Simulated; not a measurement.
TaCuN2: the effect of functional

TaCuN2:

```
CELL_PARAMETERS angstrom
1.56800 0.90529 5.81267
-1.56800 0.90529 5.81267
0.00000 -1.81057 5.81267
ATOMIC_POSITIONS crystal
Ta 0.50000 0.50000 0.50000
Cu 0.00000 0.00000 0.00000
N 0.88100 0.88100 0.88100
N 0.11900 0.11900 0.11900
```

Alike in all runs:

```yaml
Program: an electronic-structure code
Task: band structure
Potentials_or_basis: all-electron LAPW, scalar-relativistic
Basis_error_allowed: 0.002 eV/atom
k_mesh: 10 × 10 × 10
Occupations: fermi-dirac, width 0.05 eV
Spin: no spin polarisation
```

```csv
functional,cutoff,gap on the mesh (eV),pressure (GPa),largest force (eV/Å)
PBEsol,414 eV (chosen from the basis error),?,?,?
LDA,415 eV (chosen from the basis error),0.92,12.3,6.28
r2SCAN,415 eV (chosen from the basis error),1.32,20.7,6.69
```

Problem. What does the run with functional PBEsol give?

Solution. gap on the mesh 0.94 eV; pressure 17.3 GPa; largest force 6.38 eV/Å.

Caveats: spin-orbit coupling is left out, which moves the levels of the heavy elements; forces of over 1 eV/Å show positions far from the minimum, so gaps and moduli don't describe the material at rest.

A k mesh can miss the band edges.

Wall times with 4 atoms in the input: PBEsol band structure, 67 s; LDA band structure, 71 s; r2SCAN band structure, 81 s. They ran on 2 threads of Arm Neoverse V2. This isn't a like-for-like benchmark. The hosts were shared, and the program was a development build.
